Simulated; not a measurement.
What is wrong with this input? (Li3Hg)

Intended: Li3Hg, PBE, plane waves and PAW. The input:

```yaml
crystal:
  lattice:
    - [0.0, 3.2805, 3.2805]
    - [3.2805, 0.0, 3.2805]
    - [3.2805, 3.2805, 0.0]
  atoms:
    - { symbol: Li, position: [0.25, 0.25, 0.25] }
    - { symbol: Li, position: [0.75, 0.75, 0.75] }
    - { symbol: Li, position: [0.5, 0.5, 0.5] }
    - { symbol: Hg, position: [0.0, 0.0, 0.0] }
basis:
  ecutwfc: 420
kpoints:
  mp_grid: { grid: [12, 12, 12] }
hamiltonian:
  xc: pbe
scf:
  occupations: { method: gaussian, width: 0.1 }
  max_iter: 2
  convergence: { accept_max_iter: true }
  initial_density: { chi_scale: 0, normalization: atom }
output:
  forces: true
  stress: true
  eigenvalues: true
```

From the log (HF is the Harris–Foulkes energy, dr2 the density residual in eV):

```text
Warning: output.stress: scf.convergence.accept_max_iter lets an SCF close with its threshold on dr2 unmet. What such a close leaves in the stress no threshold then bounds, and a free energy that looks settled does not show it. To mend it, remove scf.convergence.accept_max_iter
Pseudopotential: Li, paw, valence charge 3, recommended cutoff 420 eV (normal)
Pseudopotential: Hg, paw, valence charge 20, recommended cutoff 420 eV (normal)
Crystal: 4 atoms, lattice volume = 70.607 Å³
Basis set: ecut = 420 eV, 1411 PW (Γ), exchange–correlation on 64×64×64 points (8 copies of the dense FFT grid, shifted against one another)
Bands: 19, of which v1, the nominal top of the filled ones, is band 15 counted from 1 (14 counted from 0)
Symmetry: 48 space group operations
Space group: Fm-3m (ITA 225), of the structure as read, at distance tolerance 4.1e-5 Å
k-points: 72 of 1728
Initial density: superposition of atomic densities
SCF iter   1: HF=-14429.238680 eV  Δρ=3.97e-2  dr2=1.89e0
SCF iter   2: F=-14428.529048 eV  HF=-14428.763201 eV  Δρ=1.42e-2  dr2=2.87e-1
stopped at the declared iteration budget: scf.max_iter = 2 spent with dr2 = 2.9e-1 eV against the standard gate 1.0e-7 eV (scf.convergence.accept_max_iter; the run is reported unconverged — every observable carries the unconverged density's error)
SCF 1 stopped at its iteration budget after 2 iterations (unconverged): F = -14428.529048 eV  dr2 = 2.87e-1
SCF stopped at the declared iteration budget after 2 iterations (unconverged)
Free energy (F): -14428.529048 eV
E sigma→0 (E₀):  -14428.524866 eV
Entropy (-TS):   -0.008364 eV (-2.091 meV/atom)
Fermi energy:    6.381230 eV
--- Forces (eV/Å), atoms counted from 1 ---
  atom   1  Li     0.00000000     0.00000000    -0.00000000
  atom   2  Li     0.00000000     0.00000000    -0.00000000
  atom   3  Li     0.00000000    -0.00000000    -0.00000000
  atom   4  Hg    -0.00000000    -0.00000000     0.00000000
--- Stress (GPa, compression-positive) ---
       -1.008338      -0.000000       0.000000
        0.000000      -1.008338      -0.000000
       -0.000000      -0.000000      -1.008338
  P = ⅓ Tr σ = -1.0083 GPa (-10.083 kbar)
```

Question: What is wrong, and how is it cured?

Answer: The fault is an unconverged density accepted at the iteration limit. The numbers come from a density that isn't self-consistent. The cure is a higher limit and no acceptance.

The change to the input (which also takes the starting density of the reference run):

```diff
 scf:
-  max_iter: 2
-  convergence: { accept_max_iter: true }
-  initial_density: { chi_scale: 0, normalization: atom }
```

With the mended input the run converges and gives no gap, a pressure of -0.21 GPa.

Run times: of two timed runs behind this (inputs of 4 atoms; 1 unconverged or failed), the shorter lasted 3.5 s of wall time and the longer 3.6 s, on 2 threads (processor not recorded). The program was a development build.
